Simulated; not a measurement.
An input for AlHO2

```yaml
crystal:
  lattice:
    - [6.5583, 0.0, 0.0]
    - [0.0, 1.97967, 0.0]
    - [0.0, 0.0, 3.0478]
  atoms:
    - { symbol: Al, position: [0.8578607834, 0.25, 0.049465524] }
    - { symbol: Al, position: [0.1421392166, 0.75, 0.950534476] }
    - { symbol: Al, position: [0.6421392166, 0.75, 0.549465524] }
    - { symbol: Al, position: [0.3578607834, 0.25, 0.450534476] }
    - { symbol: H, position: [0.0938852919, 0.25, 0.4180478708] }
    - { symbol: H, position: [0.9061147081, 0.75, 0.5819521292] }
    - { symbol: H, position: [0.4061147081, 0.75, 0.9180478708] }
    - { symbol: H, position: [0.5938852919, 0.25, 0.0819521292] }
    - { symbol: O, position: [0.1961197196, 0.25, 0.6998053861] }
    - { symbol: O, position: [0.8038802804, 0.75, 0.3001946139] }
    - { symbol: O, position: [0.3038802803, 0.75, 0.1998053861] }
    - { symbol: O, position: [0.6961197196, 0.25, 0.8001946139] }
    - { symbol: O, position: [0.0551067087, 0.25, 0.1991617211] }
    - { symbol: O, position: [0.9448932913, 0.75, 0.8008382789] }
    - { symbol: O, position: [0.4448932913, 0.75, 0.6991617211] }
    - { symbol: O, position: [0.5551067087, 0.25, 0.3008382789] }
kpoints:
  mp_grid: { grid: [3, 8, 6] }
scf:
  occupations: { method: fermi_dirac, width: 0.02 }
  max_iter: 75
hamiltonian:
  xc: pbe
  pseudopotentials: { kind: paw }
output:
  forces: true
  stress: true
  populations: true
  efg:
    quadrupole_moments_barn: { Al: 0.1466, H: 0.00285783, O: -0.02558 }
    contact_densities: true
```

```sh
dft run input.yaml --threads 1 --pin off --max-ram 2560MiB --backend cpu --events-out ev --progress --plain --runs-dir out
```

Problem. What happens when this input is run?

Solution. The loop closes, but the program's own check refuses the result. The input holds a lattice far too small. The program says:

```
Error: refused after 7 iterations: one_centre_occupation = 2.35e0 (threshold 2.00e0); read on the Al atom at site 1 (counted from 0), in its partial waves of l = 2. The loop had accepted its state. The figure is how many electrons the atom's PAW partial-wave expansion lays in one spin orbital inside its sphere. Of a state that the partial waves describe, at an atom whose sphere does not reach far into another's, it is at most what a level can hold: about one, and more with the corrected tetrahedra; the threshold leaves room over one …
```

```
SCF iter   1: F=—  HF=-6577.513728 eV  |F-HF|=—  |Δ(HF+E_count)|=         —  Δρ=1.19e-1  dr2=2.23e0  ethr=1.77e-3  ⟨swp⟩=15.7  Hψ=17590  notcnv=0  defer=130
preconditioner: auto → none  [insulator: Δε(μ)=10.457 eV  Ē_g=32.664 eV  σ=0.020 eV  W_gap=1.00  n_scr=16 (ndim 8)  ℏωp=47.2 eV  f_vac=0.000  D(μ)=0.00/eV (n_scr^D=0)  ε∞_Penn≈3.1]
SCF iter   2: F=—  HF=-6577.374894 eV  |F-HF|=—  |Δ(HF+E_count)|=   1.39e-1  Δρ=5.10e-2  dr2=2.78e-1  ethr=1.77e-3  ⟨swp⟩=3.6  Hψ=4385  notcnv=0  defer=409
SCF iter   3: F=—  HF=-6577.532340 eV  |F-HF|=—  |Δ(HF+E_count)|=   1.57e-1  Δρ=8.71e-3  dr2=7.17e-3  ethr=4.34e-4  ⟨swp⟩=3.8  Hψ=3946  notcnv=0  defer=410
SCF iter   4: F=—  HF=-6577.538780 eV  |F-HF|=—  |Δ(HF+E_count)|=   6.44e-3  Δρ=1.12e-3  dr2=9.70e-5  ethr=1.12e-5  ⟨swp⟩=4.2  Hψ=4470  notcnv=0  defer=412
SCF iter   5: F=—  HF=-6577.538876 eV  |F-HF|=—  |Δ(HF+E_count)|=   9.63e-5  Δρ=1.97e-4  dr2=3.34e-6  ethr=1.52e-7  ⟨swp⟩=4.1  Hψ=4232  notcnv=0  defer=409
SCF iter   6: F=—  HF=-6577.538877 eV  |F-HF|=—  |Δ(HF+E_count)|=   1.03e-6  Δρ=2.38e-5  dr2=1.02e-7  ethr=1.56e-10  ⟨swp⟩=29.6  Hψ=21507  notcnv=0
SCF iter   7: F=-6577.538877 eV  HF=-6577.538877 eV  |F-HF|=8.51e-10  |Δ(HF+E_count)|=   2.04e-8  Δρ=4.49e-6  dr2=3.37e-9  ethr=1.56e-10  ⟨swp⟩=8.1  Hψ=9067  notcnv=0
```

Against a sound input the change was `crystal.lattice`: [[9.369, 0.0, 0.0], [0.0, 2.8281, 0.0], [0.0, 0.0, 4.354]] → [[6.5583, 0.0, 0.0], [0.0, 1.97967, 0.0], [0.0, 0.0, 3.0478]]; `scf.max_iter`: not typed → 75.

With the sound settings the run converges and gives V_zz (10²¹ V/m²) Al 0.67 (η 0.73), H 2.21 (η 0.02), O9 -2.60 (η 0.59), O13 7.50 (η 0.12); a site carries the number of its first atom in the input. These hold for the positions as typed, which a relaxation reached. At this cell the PBE pressure is 8 GPa, so with PBE the cell would grow if it were relaxed. The entry's hydrogen positions were far off; the other atoms hardly move on relaxation.

Timing: of two timed runs behind this (inputs of 16 atoms; 1 unconverged or failed), the shorter lasted 9.1 s of wall time and the longer 67 s, on one thread of Arm Neoverse V2. The hosts were shared with other jobs. The program was a development build.
